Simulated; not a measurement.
Independent-particle absorption of MgZn2O3 (P-3m1, a = 3.048 Å, b = 3.048 Å, c = 7.438 Å, α = 90.00°, β = 90.00°, γ = 120.00°), no local fields or excitons, 0.1 eV broadening. Level of theory: DFT PBE, scalar-relativistic, plane waves, PAW.

Settings: cutoff 420 eV, Γ-centred mesh 12×12×4 on the computed 6-atom cell, Gaussian smearing of 0.02 eV; no spin polarisation. The spectrum is summed on a 18×18×6 mesh.

```
CELL_PARAMETERS angstrom
3.04791 0.00000 0.00000
-1.52395 2.63957 0.00000
0.00000 0.00000 7.43802
ATOMIC_POSITIONS crystal
Mg 0.00000 0.00000 0.00000
Zn 0.33333 0.66667 0.66864
Zn 0.66667 0.33333 0.33136
O 0.33333 0.66667 0.16055
O 0.66667 0.33333 0.83945
O 0.00000 0.00000 0.50000
```

```json
{"photon energy (eV)": "0.0", "ε2,zz": "0.00"}
{"photon energy (eV)": "0.4", "ε2,zz": "0.00"}
{"photon energy (eV)": "0.8", "ε2,zz": "0.00"}
{"photon energy (eV)": "1.2", "ε2,zz": "0.00"}
{"photon energy (eV)": "1.6", "ε2,zz": "0.00"}
{"photon energy (eV)": "2.0", "ε2,zz": "0.00"}
{"photon energy (eV)": "2.4", "ε2,zz": "0.01"}
{"photon energy (eV)": "2.8", "ε2,zz": "0.91"}
{"photon energy (eV)": "3.2", "ε2,zz": "1.40"}
{"photon energy (eV)": "3.6", "ε2,zz": "1.67"}
{"photon energy (eV)": "4.0", "ε2,zz": "1.86"}
{"photon energy (eV)": "4.4", "ε2,zz": "2.02"}
{"photon energy (eV)": "4.8", "ε2,zz": "2.17"}
{"photon energy (eV)": "5.2", "ε2,zz": "2.42"}
{"photon energy (eV)": "5.6", "ε2,zz": "2.97"}
{"photon energy (eV)": "6.0", "ε2,zz": "2.65"}
{"photon energy (eV)": "6.4", "ε2,zz": "4.63"}
{"photon energy (eV)": "6.8", "ε2,zz": "3.71"}
{"photon energy (eV)": "7.2", "ε2,zz": "3.79"}
{"photon energy (eV)": "7.6", "ε2,zz": "4.82"}
{"photon energy (eV)": "8.0", "ε2,zz": "4.52"}
{"photon energy (eV)": "8.4", "ε2,zz": "3.14"}
{"photon energy (eV)": "8.8", "ε2,zz": "3.39"}
{"photon energy (eV)": "9.2", "ε2,zz": "3.08"}
{"photon energy (eV)": "9.6", "ε2,zz": "3.09"}
{"photon energy (eV)": "10.0", "ε2,zz": "3.46"}
{"photon energy (eV)": "10.4", "ε2,zz": "2.64"}
{"photon energy (eV)": "10.8", "ε2,zz": "2.72"}
{"photon energy (eV)": "11.2", "ε2,zz": "2.60"}
{"photon energy (eV)": "11.6", "ε2,zz": "3.17"}
{"photon energy (eV)": "12.0", "ε2,zz": "4.33"}
{"photon energy (eV)": "12.4", "ε2,zz": "4.11"}
{"photon energy (eV)": "12.8", "ε2,zz": "5.33"}
{"photon energy (eV)": "13.2", "ε2,zz": "4.44"}
{"photon energy (eV)": "13.6", "ε2,zz": "4.37"}
{"photon energy (eV)": "14.0", "ε2,zz": "3.84"}
```

The strongest peak lies near 13.0 eV. ε∞ (xx, yy, zz) = 4.7, 4.7, 4.7.

Time and hardware: the run behind this (6 atoms in its input) needed 4.9 min of wall time on one thread (processor not recorded). The program was a development build.
